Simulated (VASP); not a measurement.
Here is a VASP 6.6.1 calculation.

INCAR

```
PREC = Accurate
ENCUT = 520
EDIFF = 1E-6
ISMEAR = -1
SIGMA = 0.05
LREAL = F
LASPH = T
NELM = 100
ALGO = Normal
ISIF = 2
LWAVE = F
LCHARG = T
ISPIN = 2
MAGMOM = 4.5 4.5 0 0 0 0
LORBIT = 11
LMAXMIX = 6
GGA = PE
LELF = T
LVHAR = T
```

File KPOINTS:

```
regular mesh
0
Gamma
  9 9 9
```

POSCAR

```
NdAlGe
1.0
   -2.1339073065      2.1339073065      7.3274510653
    2.1339073065     -2.1339073065      7.3274510653
    2.1339073065      2.1339073065     -7.3274510653
Nd Ge Al
2 2 2
Direct
    0.9185372000      0.9185372000      0.0000000000
    0.6685372000      0.1685372000      0.5000000000
    0.5005934700      0.5005934700      0.0000000000
    0.2505934700      0.7505934700      0.5000000000
    0.3345536400      0.3345536400      0.0000000000
    0.0845536400      0.5845536400      0.5000000000
```

Potentials or basis: VASP PAW PBE potentials, release 64 (Nd, Ge_d, Al).

The run is started by

```sh
$ cat potpaw_PBE.64/Nd/POTCAR potpaw_PBE.64/Ge_d/POTCAR potpaw_PBE.64/Al/POTCAR > POTCAR
$ mpirun -np 1 vasp_std > vasp.out
```

Question: Predict the band gap on the k mesh.

Answer: None (metal or under the smearing width).

Question: What does it give for the largest force?

Answer: 0.073 eV/Å.

Question: Estimate the net moment.

Answer: 6.94 μB per cell.

Forces on the atoms (eV/Å):
```
Nd   0.000  0.000 -0.073
Nd   0.000  0.000 -0.073
Ge   0.000  0.000  0.061
Ge   0.000  0.000  0.061
Al   0.000  0.000  0.012
Al   0.000  0.000  0.012
```

Caveat: the magnetic or orbital state may not be the lowest; spin-orbit coupling is left out, which moves the levels of the heavy elements; without U or exact exchange the f levels are misplaced, which can close gaps and shift moments and volumes. The state reached can hang on the start; a lower one may exist.

Run time: the PBE single point behind this (6 atoms in its input) took 61 min of wall time on one MPI rank of Intel Xeon Platinum 8559C (Emerald Rapids). The host was shared with other jobs, which can slow a run.
